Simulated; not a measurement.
# ZrS2: stress in a strained cell

ZrS2 is deformed so: equal xy, yz and zx engineering shear strains of -1 %. What stress and forces result, by LAPW, PAW and all-electron datasets made for the crystal?

Method: DFT PBE, scalar-relativistic.

### Step 1. The structure to begin with

Symmetry: P-3m1, No. 164, trigonal system. The conventional cell has a = 3.630 Å, b = 3.630 Å, c = 5.850 Å, α = 90.00°, β = 90.00°, γ = 120.00°. Zr (site symmetry -3m) has 6 S at 2.55 Å as nearest neighbours. Around S (site symmetry 3m) lie 3 Zr at 2.55 Å.

As a file:

```
Zr S
1.0
     3.63000    0.00000    0.00000
    -1.81500    3.14367    0.00000
     0.00000    0.00000    5.85000
Zr S
1 2
Direct
  0.00000 0.00000 0.00000
  0.33333 0.66667 0.24920
  0.66667 0.33333 0.75080
```

Atoms are numbered in the order of the input: Zr1, S2, S3.

### Step 2. The deformed structure

Space group P-3m1 before, P-1 after.

### Step 3. All-electron LAPW

File input.yaml:

```yaml
crystal:
  lattice:
    - [3.6299990406, -0.0181499952, -0.0181499952]
    - [-1.8307178772, 3.1527463824, -0.0066433593]
    - [-0.02925, -0.02925, 5.85]
  atoms:
    - { symbol: Zr, position: [0.0, 0.0, 0.0] }
    - { symbol: S, position: [0.3333333333, 0.6666666667, 0.2492] }
    - { symbol: S, position: [0.6666666667, 0.3333333333, 0.7508] }
kpoints:
  mp_grid: { grid: [10, 10, 5] }
  band_path:
    path:
      - [0.0, 0.0, 0.0]
      - [0.0, 0.0, 0.5]
      - [-0.5, 0.5, 0.0]
      - [0.0, 0.0, 0.0]
      - [0.0, -0.5, 0.0]
      - [-0.5, 0.0, 0.5]
      - [0.0, 0.0, 0.0]
      - [-0.5, 0.0, 0.0]
      - [0.0, -0.5, 0.5]
    npoints: 5
scf:
  occupations: { method: fermi_dirac, width: 0.01 }
hamiltonian:
  xc: pbe
  pseudopotentials: { kind: all_electron, lapw: { basis_error: 0.001 } }
output:
  forces: true
  stress: true
  eigenvalues: true
```

The run is started by

```sh
$ dft run input.yaml --threads 1 --pin off --max-ram 4096MiB --backend cpu --events-out ev --progress --plain --runs-dir out
```

The log of the run, shortened:

```text
LAPW: plane waves up to 7.649 Å⁻¹, error target 1.0e-3 eV per atom; small_component_spin mean_spin; S in spheres of 1.152 Å, 14 of its electrons in bands, Dirac shells []; Zr in spheres of 1.389 Å, 28 of its electrons in bands, Dirac shells []
[...]
Pseudopotentials: kind: all_electron
Pseudopotential: Zr, LAPW, valence charge 28, Koelling and Harmon's equation, gaussian nucleus
Pseudopotential: S, LAPW, valence charge 14, Koelling and Harmon's equation, gaussian nucleus
Functional definition: PBE
[...]
Crystal: 3 atoms, lattice volume = 66.752 Å³
Basis set: ecut = 222.90034783433217 eV, 533 PW (Γ), exchange–correlation at level 2
Bands: 34, of which v1, the nominal top of the filled ones, is band 28 counted from 1 (27 counted from 0)
Symmetry: 2 space group operations
Space group: P-1 (ITA 2), of the structure as read, at distance tolerance 4.1e-5 Å
k-points: 252 of 500
[...]
SCF iter   1: F=—  HF=-119657.855411 eV  |F-HF|=—  |Δ(HF+E_count)|=         —  Δρ=4.62e-2  dr2=2.11e0  ethr=3.76e-3  ⟨swp⟩=2.0  Hψ=56506  notcnv=0
[...]
the basis was enlarged: its passes take 255.1 KiB over the memory plan, 1 of 1 planned eigensolver slots
[...]
SCF iter   9: F=-119657.095069 eV  HF=-119657.095069 eV  |F-HF|=2.31e-8  |Δ(HF+E_count)|=   6.32e-7  Δρ=5.60e-6  dr2=3.17e-8  ethr=9.07e-10  ⟨swp⟩=3.0  Hψ=27276  notcnv=0
[...]
NSCF: frozen V_eff on 41 k-points
SCF converged after 9 iterations
Free energy (F): -119657.095069 eV
[...]
E sigma→0 (E₀):  -119657.095069 eV
Fermi energy:    8.910069 eV
[...]
--- Forces (eV/Å), atoms counted from 1 ---
  atom   1  Zr     0.00000000     0.00000000     0.00000000
  atom   2  S      0.06672917     0.10622950     0.09804860
  atom   3  S     -0.06672917    -0.10622950    -0.09804860
[...]
--- Stress (GPa, compression-positive) ---
        2.941052       0.354956       0.504721
        0.354956       3.516593       0.794246
        0.504721       0.794246       2.676064
  P = ⅓ Tr σ = 3.0446 GPa (30.446 kbar)
--- Band table (eV; the first three rows and the last of 252) ---
[...]
```

Run time: 1.8 min. Hardware: 1 thread of Arm Neoverse V1, shared host; peak memory 0.98 GiB.

Read from it: pressure 3.04 GPa; gap 0.77 eV, indirect from Γ–T to U; largest force 0.159 eV/Å.

### Step 4. Frozen-core PAW

File input.yaml:

```yaml
crystal:
  lattice:
    - [3.6299990406, -0.0181499952, -0.0181499952]
    - [-1.8307178772, 3.1527463824, -0.0066433593]
    - [-0.02925, -0.02925, 5.85]
  atoms:
    - { symbol: Zr, position: [0.0, 0.0, 0.0] }
    - { symbol: S, position: [0.3333333333, 0.6666666667, 0.2492] }
    - { symbol: S, position: [0.6666666667, 0.3333333333, 0.7508] }
kpoints:
  mp_grid: { grid: [10, 10, 5] }
scf:
  occupations: { method: fermi_dirac, width: 0.01 }
hamiltonian:
  xc: pbe
  pseudopotentials: { kind: paw }
output:
  forces: true
  stress: true
  eigenvalues: true
  efg: { contact_densities: true }
  write_density: true
  write_potential: true
  elf: true
  volumetric_format: npy
```

The run is started by

```sh
$ dft run input.yaml --threads 1 --pin off --max-ram 4096MiB --backend cpu --events-out ev --progress --plain --runs-dir out
```

The log of the run, shortened:

```text
Zr: output.efg is read without spin–orbit coupling, which moves field gradients at and beside such atoms by some per cent and up to a factor of two; PAW files take it under magnetization.noncollinear and magnetization.spin_orbit
[...]
Pseudopotentials: kind: paw
Pseudopotential: Zr, paw, valence charge 12, recommended cutoff 420 eV (normal)
Pseudopotential: S, paw, valence charge 6, recommended cutoff 420 eV (normal)
[... 1 set-up line as earlier in the session ...]
[...]
Crystal: 3 atoms, lattice volume = 66.752 Å³
Basis set: ecut = 420 eV, 1299 PW (Γ), exchange–correlation on 50×50×80 points (8 copies of the dense FFT grid, shifted against one another)
Bands: 16, of which v1, the nominal top of the filled ones, is band 12 counted from 1 (11 counted from 0)
[... 2 set-up lines as earlier in the session ...]
k-points: 252 of 500
[...]
--- Stress (GPa, compression-positive) ---
        2.919404       0.355190       0.504829
        0.355190       3.494257       0.793991
        0.504829       0.793991       2.656724
  P = ⅓ Tr σ = 3.0235 GPa (30.235 kbar)
--- PAW observables at the nuclei: V_zz in 10²¹ V/m², potentials from the cell's mean, atoms counted from 1 ---
  atom   1  Zr V_zz =    -1.656645   η = 0.5594   by run symmetry: allowed
            electrostatic potential = -5920.712021 V   contact ρ = 490522.667713 e/Å³
  atom   2  S  V_zz =    -0.425832   η = 0.7653   by run symmetry: allowed
            electrostatic potential = -1634.517437 V   contact ρ = 19768.260573 e/Å³
  atom   3  S  V_zz =    -0.425832   η = 0.7653   by run symmetry: allowed
            electrostatic potential = -1634.517437 V   contact ρ = 19768.260573 e/Å³
--- Band table (eV; the first three rows and the last of 252) ---
  k-point 0: bands = ["-41.5829", "-19.6635", "-19.5000", "-19.4964", "-5.4688", "-3.9269", "2.7846", "4.4962", "4.5830", "7.2398", "7.2805", "7.3768", "8.8692", "8.9727", "9.6290", "12.2056"]
[...]
```

It took 19 s on 1 thread of Arm Neoverse V1, shared host; peak memory 0.54 GiB.

Result: pressure 3.02 GPa; gap on the k mesh 0.80 eV; largest force 0.158 eV/Å; Vzz Zr1 -1.66 (η = 0.56), S2 -0.43 (η = 0.77) (10²¹ V/m²).

Density in a lattice plane of the grid's cell (edges 3.63 and 5.85 Å, at 0.000 of the third edge), which holds Zr.

Ten even steps from '0' (0.01 e/Å³) to '9' (3.92 e/Å³):
```
99731000001379
86410000000146
22100000000012
00000001000000
00000001000000
00000000000000
00000000000000
00000000000000
00000000000000
00000000000000
00000000000000
00000000000000
00000000000000
00000000000000
00000001000000
00000001000000
22100000000012
86410000000146
99731000001379
69841000001489
```
Columns run along the first of these edges and rows up along the second, over one cell in 14 and 20 even steps from the bottom left corner. Atoms in the plane (fractional): Zr at (0.00, 0.00).

ELF in the same plane.

Ten even steps from '0' (0.00) to '9' (0.81):
```
57972133212797
99842356532489
65323688863235
00126899986210
00147999997410
00247999997420
00136889876310
00013566643100
00001111110000
00000000000000
00000111111000
00013466653100
00136789886310
00247999997420
00147999997410
00126899986210
65323688863235
99842356532489
57972123312797
04983112113894
```
Columns run along the first of these edges and rows up along the second, over one cell in 14 and 20 even steps from the bottom left corner. Atoms in the plane (fractional): Zr at (0.00, 0.00).

Both are smooth fields of the valence electrons: close to the nuclei they are not physical.

Outside the cores ELF peaks at 0.92 beside S, off the lines to its neighbours, 0.9 Å from S.

### Step 5. All-electron PAW on datasets made for the crystal

Edit input.yaml of step 4 so:

```diff
@@ -15,3 +15,3 @@
   xc: pbe
-  pseudopotentials: { kind: paw }
+  pseudopotentials: { kind: all_electron, datasets: crystal }
 output:
@@ -21,5 +21 @@
   efg: { contact_densities: true }
-  write_density: true
-  write_potential: true
-  elf: true
-  volumetric_format: npy
```

The run is started by

```sh
$ dft run input.yaml --threads 1 --pin off --max-ram 4096MiB --backend cpu --events-out ev --progress --plain --runs-dir out
```

The log of the run, shortened:

```text
[...]
Zr: output.efg is read without spin–orbit coupling, which moves field gradients at and beside such atoms by some per cent and up to a factor of two; PAW files take it under magnetization.noncollinear and magnetization.spin_orbit
[...]
[... 1 set-up line as earlier in the session ...]
Pseudopotential: Zr, paw, valence charge 12, recommended cutoff 240 eV (normal), Koelling and Harmon's equation, gaussian nucleus
Pseudopotential: S, paw, valence charge 6, recommended cutoff 240 eV (normal), Koelling and Harmon's equation, gaussian nucleus
[... 1 set-up line as earlier in the session ...]
[...]
Crystal: 3 atoms, lattice volume = 66.752 Å³
Basis set: ecut = 240 eV, 567 PW (Γ), exchange–correlation on 40×40×60 points (8 copies of the dense FFT grid, shifted against one another)
Bands: 16, of which v1, the nominal top of the filled ones, is band 12 counted from 1 (11 counted from 0)
[... 1 set-up line as earlier in the session ...]
[...]
--- Stress (GPa, compression-positive) ---
        2.940878       0.355005       0.504697
        0.355005       3.516322       0.794146
        0.504697       0.794146       2.675432
  P = ⅓ Tr σ = 3.0442 GPa (30.442 kbar)
--- PAW observables at the nuclei: V_zz in 10²¹ V/m², potentials from the cell's mean, atoms counted from 1 ---
  atom   1  Zr V_zz =    -1.641192   η = 0.5637   by run symmetry: allowed
            electrostatic potential = -5920.730872 V   contact ρ = 490589.486265 e/Å³
  atom   2  S  V_zz =    -0.425866   η = 0.7741   by run symmetry: allowed
            electrostatic potential = -1634.351744 V   contact ρ = 19786.353737 e/Å³
  atom   3  S  V_zz =    -0.425866   η = 0.7741   by run symmetry: allowed
            electrostatic potential = -1634.351744 V   contact ρ = 19786.353737 e/Å³
--- Band table (eV; the first three rows and the last of 252) ---
  k-point 0: bands = ["-40.4568", "-18.5383", "-18.3746", "-18.3710", "-4.3428", "-2.8016", "3.9098", "5.6224", "5.7091", "8.3646", "8.4053", "8.5015", "9.9953", "10.0988"]
[...]
```

Run time: 43 s. Hardware: 1 thread of Arm Neoverse V1, shared host; peak memory 0.95 GiB.

Result: pressure 3.04 GPa; gap on the k mesh 0.80 eV; largest force 0.159 eV/Å; Vzz Zr1 -1.64 (η = 0.56), S2 -0.43 (η = 0.77) (10²¹ V/m²).

### Step 6. Side by side

Stress (GPa, compression positive):

```
          method    xx    yy    zz    yz    xz    xy
            LAPW  2.94  3.52  2.68  0.79  0.50  0.35
             PAW  2.92  3.49  2.66  0.79  0.50  0.36
crystal datasets  2.94  3.52  2.68  0.79  0.50  0.36
```

Forces (eV/Å):

```
atom  LAPW x  LAPW y  LAPW z   PAW x   PAW y   PAW z  crystal datasets x  crystal datasets y  crystal datasets z
 Zr1   0.000   0.000   0.000   0.000   0.000   0.000               0.000               0.000               0.000
  S2   0.067   0.106   0.098   0.067   0.106   0.096               0.067               0.106               0.098
  S3  -0.067  -0.106  -0.098  -0.067  -0.106  -0.096              -0.067              -0.106              -0.098
```

| method | pressure (GPa) | gap on the k mesh (eV) | largest force (eV/Å) | Vzz Zr1 (10²¹ V/m²) | Vzz S2 (10²¹ V/m²) | SCF cycles, all passes |
| --- | --- | --- | --- | --- | --- | --- |
| LAPW | 3.04 | 0.80 | 0.159 | – | – | 9 |
| PAW | 3.02 | 0.80 | 0.158 | -1.66 | -0.43 | 6 |
| crystal datasets | 3.04 | 0.80 | 0.159 | -1.64 | -0.43 | 9 |

### Step 7. Results

```
                                 quantity                                           value
                                 pressure  LAPW 3.04, PAW 3.02, crystal datasets 3.04 GPa
largest shear or deviatoric stress (LAPW)                                        0.79 GPa
```

What this shows: The largest part of the stress beyond the pressure is 0.79 GPa in size, in the yz component; the atoms are carried along and not relaxed. No run of the undeformed cell stands beside it, so the pressure holds what the given cell had before the change. PAW: stress within 0.02 GPa of LAPW, forces within 2 meV/Å. Crystal datasets: stress within 0.01 GPa of LAPW, forces within 1 meV/Å.
